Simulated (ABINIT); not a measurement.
Runs of ABINIT 10.8.3 (patched build) on In2Pt (Damiaoite). The structure is cubic, space group Fm-3m (No. 225). The conventional cell has a = 6.364 Å, b = 6.364 Å, c = 6.364 Å, α = 90.00°, β = 90.00°, γ = 90.00°. Around Pt (site symmetry m-3m) lie 8 In at 2.76 Å. In (site symmetry -43m) has 4 Pt at 2.76 Å as nearest neighbours. 

| potentials or basis | cutoff (eV) | smearing | fine-grid cutoff | gap on the mesh (eV) | pressure (GPa) |
| --- | --- | --- | --- | --- | --- |
| SPMS NC PBE v1.0 | 599 | fermi-dirac 0.05 eV | - | none | (a) |
| SG15 NC PBE v1.2 | 952 | fermi-dirac 0.05 eV | - | none | 6.0 |
| JTH PAW PBE v2.0 | 599 | gaussian 0.2 eV | 1197.3 eV | none | 5.4 |
| PseudoDojo NC SR PBE v0.4 stringent | 1143 | fermi-dirac 0.05 eV | - | none | 5.6 |
| JTH PAW PBE v2.0 | 599 | fermi-dirac 0.2 eV | 1197.3 eV | none | 5.5 |
| JTH PAW PBE v2.0 | 599 | fermi-dirac 0.05 eV | 1197.3 eV | none | 5.4 |
| JTH PAW PBE v2.0 sp | 599 | fermi-dirac 0.05 eV | 1197.3 eV | none | 6.9 |
| unnamed-code NC PBE | 1143 | fermi-dirac 0.05 eV | - | none | (b) |

Alike in all rows: task single point; level PBE; no spin polarisation; cell as given; k mesh 7 × 7 × 7.

Q: Fill in the values left out.

A: (a) 5.9; (b) 5.7.

Caveats: this set keeps more shells in the core, which shifts pressures and gaps (some runs); the atomic spheres overlap (some runs).

A k mesh can miss the band edges, and the runs leave out spin-orbit coupling on In, Pt.

A gap of «none» marks a metal or a gap under the smearing width.

The runs don't all hold the same shells in valence.

Time and hardware: 8 timed runs behind this (PBE single point; inputs of 3 atoms) needed 29 s to 2.9 min of wall time each (median 61 s), on one thread of Arm Neoverse V1. Launch command: `abinit run.abi > log 2>&1`. The hosts were shared with other jobs, which can slow a run.
